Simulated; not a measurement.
LiAg: pressure against volume per atom

Periodic Kohn-Sham DFT of a crystal at fixed atoms; pressure and stress are positive in compression; the energy is the free energy less that of spherical unpolarised free atoms; site moments are those in the method's own spheres, positive along +z. The results are calculated, by an electronic-structure code.

Cell of the first row (space group Pm-3m, No. 221):
```
cell vectors (Å)
   3.1033     0.0000     0.0000
   0.0000     3.1033     0.0000
   0.0000     0.0000     3.1033
atoms (fractions of the cell vectors)
Li  0.00000  0.00000  0.00000
Ag  0.50000  0.50000  0.50000
```

Settings of every row: method frozen-core PAW; functional LDA; relativity scalar; k mesh 13x13x13; filling fermi-dirac; smearing width 0.05 eV; wave cutoff 420 eV; paw set soft_2.

Atom start moment: 0 on all atoms.

Limits: PAW files made with PBE.

| row | volume per atom (Å³) | pressure (GPa) |
| --- | --- | --- |
| 1 | 14.944 | -2.77 |
| 2 | 15.261 | -3.677 |
| 3 | 15.579 | -4.472 |
| 4 | 15.738 | -4.831 |
| 5 | 15.897 | -5.167 |
| 6 | 16.056 | -5.481 |
| 7 | 16.215 | -5.774 |
| 8 | 16.533 | -6.304 |
| 9 | 16.851 | ? |

Question: what pressure should row 9 give?

Worked fit of pressure. Take u = (V_r/V)^(2/3) − 1 with V_r = 15.817 Å³ an atom, which is twice the finite (Eulerian) strain; such expansions in the strain, on which the Birch-Murnaghan equation of state is built, carry the rest volume and the bulk modulus. The shown rows have u = 0.03858, 0.02414, 0.01016, 0.00334, -0.00336, -0.00995, -0.01643, -0.02908. Least squares give pressure = −5.0008 + 50.106 × u + 189.69 × u² + 267 × u³ GPa; a parabola predicts inner rows, each left out in turn, worse (root mean square 0.0026 against 0.00023 GPa). All shown rows lie on it to the printed digit. The withheld row has u = -0.04134, so the fit gives −5.0008 + 50.106 × (-0.04134) + 189.69 × (-0.04134)² + 267 × (-0.04134)³ = -6.767 GPa.

The calculation gave -6.764 GPa. The fit lies 0.003 GPa (0.075 % of the column's range) below it; its largest miss of a shown row is 0.000 GPa. This row lies beyond the range of the fit.

Cost: 9 timed runs behind this (inputs of 2 atoms) took 2.9 to 11 s of wall time each (median 3 s), on one thread of Arm Neoverse V2. Launch command: `dft run input.yaml --threads 1 --pin off --max-ram 3072MiB --backend cpu --events-out ev --progress --plain --runs-dir out`. The hosts were shared with other jobs. The program was a development build.
